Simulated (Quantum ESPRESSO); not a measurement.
TiMo:

```
CELL_PARAMETERS angstrom
1.59357 -2.36042 0.00000
1.59357 2.36042 0.00000
0.00000 0.00000 4.25072
ATOMIC_POSITIONS crystal
Mo 0.00000 0.00000 0.00000
Ti 0.50000 0.50000 0.50000
```

The cell comes from a database or a generator and needn't be the stable form of this composition.

* Program: Quantum ESPRESSO 7.5
* Task: relaxation of cell and atoms
* Functional: PBEsol
* Dispersion: rVV10
* Potentials or basis: GBRV 1.5 PBEsol
* Cutoff: 612 eV
* Density cutoff: 4898 eV
* k mesh: 10 × 10 × 6
* Occupations: fermi-dirac, width 0.05 eV
* Spin: no spin polarisation

At the start: pressure -10.3 GPa; volume 15.99 Å³/atom.

Q: How do energy, volume and symmetry change on relaxing?

A: Over 7 steps the energy falls by 30.3 meV/atom and the volume is 15.10 Å³/atom (-5.5 %); space group Cmmm (No. 65, to 0.05 Å).

The path:
| step | energy change (eV) | largest force (eV/Å) | pressure (GPa) | volume (Å³) |
| --- | --- | --- | --- | --- |
| 1 | 0.0000 | 0.0000 | -10.26 | 31.98 |
| 2 | -0.0360 | 0.0000 | -6.64 | 31.28 |
| 3 | -0.0587 | 0.0000 | 0.48 | 30.11 |
| 4 | -0.0592 | 0.0000 | 0.11 | 30.16 |
| 5 | -0.0601 | 0.0000 | -0.42 | 30.24 |
| 6 | -0.0606 | 0.0000 | -0.44 | 30.25 |
| 7 | -0.0607 | 0.0000 | -0.16 | 30.21 |

Final structure:
```cif
data_structure
_symmetry_space_group_name_H-M 'P 1'
_symmetry_Int_Tables_number 1
_cell_length_a 2.7728
_cell_length_b 2.7728
_cell_length_c 4.2161
_cell_angle_alpha 90.000
_cell_angle_beta 90.000
_cell_angle_gamma 111.265
_cell_volume 30.21
loop_
_atom_site_label
_atom_site_type_symbol
_atom_site_fract_x
_atom_site_fract_y
_atom_site_fract_z
_atom_site_occupancy
Mo1 Mo 0.00000 0.00000 0.00000 1
Ti1 Ti 0.50000 0.50000 0.50000 1
```

Caveat: rVV10's parameter b was fitted to another functional; pairwise dispersion overbinds metals, which lowers pressure and volume.

Time and hardware: the Quantum ESPRESSO run behind this (2 atoms in its input) took 3.3 min of wall time on 2 MPI ranks of Arm Neoverse V2. The host was shared with other jobs.
